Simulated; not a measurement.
## WCl6 — 37Cl NMR of the central transition

Cell: a computed structure from the Materials Project (it need not be an observed phase).

```cif
data_structure
_symmetry_space_group_name_H-M 'P 1'
_symmetry_Int_Tables_number 1
_cell_length_a 10.7358
_cell_length_b 10.7358
_cell_length_c 5.8213
_cell_angle_alpha 90.000
_cell_angle_beta 90.000
_cell_angle_gamma 120.000
_cell_volume 581.06
loop_
_atom_site_label
_atom_site_type_symbol
_atom_site_fract_x
_atom_site_fract_y
_atom_site_fract_z
_atom_site_occupancy
W1 W 0.66667 0.33333 0.52968 1
W2 W 0.33333 0.66667 0.47032 1
W3 W 0.00000 0.00000 0.00000 1
Cl4 Cl 0.23260 0.76740 0.69793 1
Cl5 Cl 0.23260 0.46519 0.69793 1
Cl6 Cl 0.53481 0.76740 0.69793 1
Cl7 Cl 0.10081 0.89919 0.22709 1
Cl8 Cl 0.10081 0.20162 0.22709 1
Cl9 Cl 0.79838 0.89919 0.22709 1
Cl10 Cl 0.20162 0.10081 0.77291 1
Cl11 Cl 0.89919 0.79838 0.77291 1
Cl12 Cl 0.89919 0.10081 0.77291 1
Cl13 Cl 0.43399 0.56601 0.24254 1
Cl14 Cl 0.43399 0.86799 0.24254 1
Cl15 Cl 0.13201 0.56601 0.24254 1
Cl16 Cl 0.86799 0.43399 0.75746 1
Cl17 Cl 0.56601 0.13201 0.75746 1
Cl18 Cl 0.56601 0.43399 0.75746 1
Cl19 Cl 0.76740 0.23260 0.30207 1
Cl20 Cl 0.76740 0.53481 0.30207 1
Cl21 Cl 0.46519 0.23260 0.30207 1
```

Atoms are numbered from 1 in the order listed; like atoms form one site, named after its first atom.

Level of theory: DFT, PBE, plane waves and PAW, scalar-relativistic, 420 eV cutoff, Γ-centred 3×3×5 k-points, Fermi–Dirac smearing 0.02 eV.

37Cl has I = 3/2 and Q = -63.93 mb (Pyykkö 2018); at 28.2 T its Larmor frequency is ν₀ = 98.0 MHz. Only the quadrupole interaction is simulated: positions count from each site's isotropic chemical shift, and shift anisotropy, dipolar and J coupling are left out.

**Question.** What does the 37Cl spectrum (static powder) show for each site?

**Answer.** 

```tsv
site	first shell	C_Q (MHz)	η	P_Q (MHz)	δ_QIS (ppm)	breadth (kHz)
Cl4	1 W at 2.29 Å	-15.2	0.03	15.2	-600	315
Cl7	1 W at 2.29 Å	-15.2	0.03	15.2	-599	313
Cl13	1 W at 2.29 Å	-15.1	0.03	15.1	-597	312
```

δ_QIS = −(ν_Q²/30ν₀²)[I(I+1) − 3/4](1 + η²/3) × 10⁶ ppm with ν_Q = 3|C_Q|/[2I(2I−1)]; it falls as 1/B₀² in ppm, and the breadth as 1/B₀ in kHz.

At Cl4, Cl7 and Cl13 V_zz points along its bond to W (within 1°) in each case.

Without spin–orbit coupling the gradients at and beside W can be off by some per cent, at some sites by more.

Hardware: 4 threads of Arm Neoverse V2 (aarch64; 8 cores open to the job, memory cap 8.0 GiB, no GPU), a shared host with a load of 0.4 a core. Wall time 16 s, CPU time 60 s, peak memory 1.8 GiB.
